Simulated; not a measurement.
**LiTaSiO5 — O-17 NMR of the central transition**

Cell: a structure deposited in the COD, ions relaxed with PBE at fixed cell.

```
Li Ta Si O
1.0
     7.39600    0.00000    0.00000
     0.00000    7.93000    0.00000
    -3.62936    0.00000    6.49930
Li Ta Si O
4 4 4 20
Direct
  0.75096 0.06705 0.80707
  0.24904 0.56705 0.69293
  0.24904 0.93295 0.19293
  0.75096 0.43295 0.30707
  0.74824 0.76032 0.50702
  0.25176 0.26032 0.99298
  0.25176 0.23968 0.49298
  0.74824 0.73968 0.00702
  0.25046 0.61016 0.25866
  0.74954 0.11016 0.24134
  0.74954 0.38984 0.74134
  0.25046 0.88984 0.75866
  0.24887 0.17078 0.24674
  0.75113 0.67078 0.25326
  0.75113 0.82922 0.75326
  0.24887 0.32922 0.74674
  0.94406 0.25955 0.85356
  0.05594 0.75955 0.64644
  0.05594 0.74045 0.14644
  0.94406 0.24045 0.35356
  0.73522 0.98923 0.41154
  0.26478 0.48923 0.08846
  0.26478 0.01077 0.58846
  0.73522 0.51077 0.91154
  0.55829 0.24468 0.14595
  0.44171 0.74468 0.35405
  0.44171 0.75532 0.85405
  0.55829 0.25532 0.64595
  0.75845 0.99211 0.06656
  0.24155 0.49211 0.43344
  0.24155 0.00789 0.93344
  0.75845 0.50789 0.56656
```

Atoms are numbered from 1 in the order listed; like atoms form one site, named after its first atom.

Level of theory: DFT, PBE, plane waves and PAW, scalar-relativistic, 420 eV cutoff, Γ-centred 4×3×4 k-points, Fermi–Dirac smearing 0.02 eV.

O-17 has I = 5/2 and Q = -25.58 mb (Pyykkö 2018); at 7.05 T its Larmor frequency is ν₀ = 40.7 MHz. Only the quadrupole interaction is simulated: positions count from each site's isotropic chemical shift, and J coupling is left out, as are shift anisotropy and dipolar coupling, which fast spinning averages.

(1) What does the O-17 spectrum (fast magic-angle spinning) show for each site?

## Answers

(1) 

| site | first shell | C_Q (MHz) | η | P_Q (MHz) | δ_QIS (ppm) | breadth (kHz) |
| --- | --- | --- | --- | --- | --- | --- |
| O13 | 2 Ta at 1.90–2.03 Å, 1 Li at 1.93 Å | 0.960 | 0.56 | 1.01 | -3.69 | 0.348 |
| O17 | 1 Si at 1.63 Å, 1 Ta at 1.99 Å, 1 Li at 2.00 Å | -3.56 | 0.33 | 3.62 | -47.6 | 4.45 |
| O21 | 1 Si at 1.63 Å, 1 Ta at 1.93 Å, angle 146°; also 2 Li at 2.95–3.17 Å | -3.40 | 0.04 | 3.40 | -41.8 | 3.69 |
| O25 | 1 Si at 1.63 Å, 1 Ta at 1.98 Å, 1 Li at 2.01 Å | -3.46 | 0.31 | 3.51 | -44.6 | 4.17 |
| O29 | 1 Si at 1.63 Å, 1 Li at 2.00 Å, 1 Ta at 2.04 Å | -3.75 | 0.15 | 3.77 | -51.4 | 4.68 |

δ_QIS = −(ν_Q²/30ν₀²)[I(I+1) − 3/4](1 + η²/3) × 10⁶ ppm with ν_Q = 3|C_Q|/[2I(2I−1)]; it falls as 1/B₀² in ppm, and the breadth as 1/B₀ in kHz.

At O17, O25 and O29 V_zz points along its shortest bond, to Si (within 10°) in each case. At O13 V_zz stands upright on the plane through its three neighbours (within 2°). At O21 V_zz points along the shorter of its two bonds, to Si (within 8°).

At this cell the principal stresses reach 6 GPa in size with PBE, which can matter for small gradients. Without spin–orbit coupling the gradients at and beside Ta can be off by some per cent, at some sites by more.

Cost: the run behind this (32 atoms in its input) took 7.9 min on one thread of Arm Neoverse V1. Launch command: `dft run input.yaml --threads 1 --pin off --max-ram 3072MiB --backend cpu --events-out ev --progress --plain --runs-dir out`. The host was shared, so the time is rough. The program was a development build.
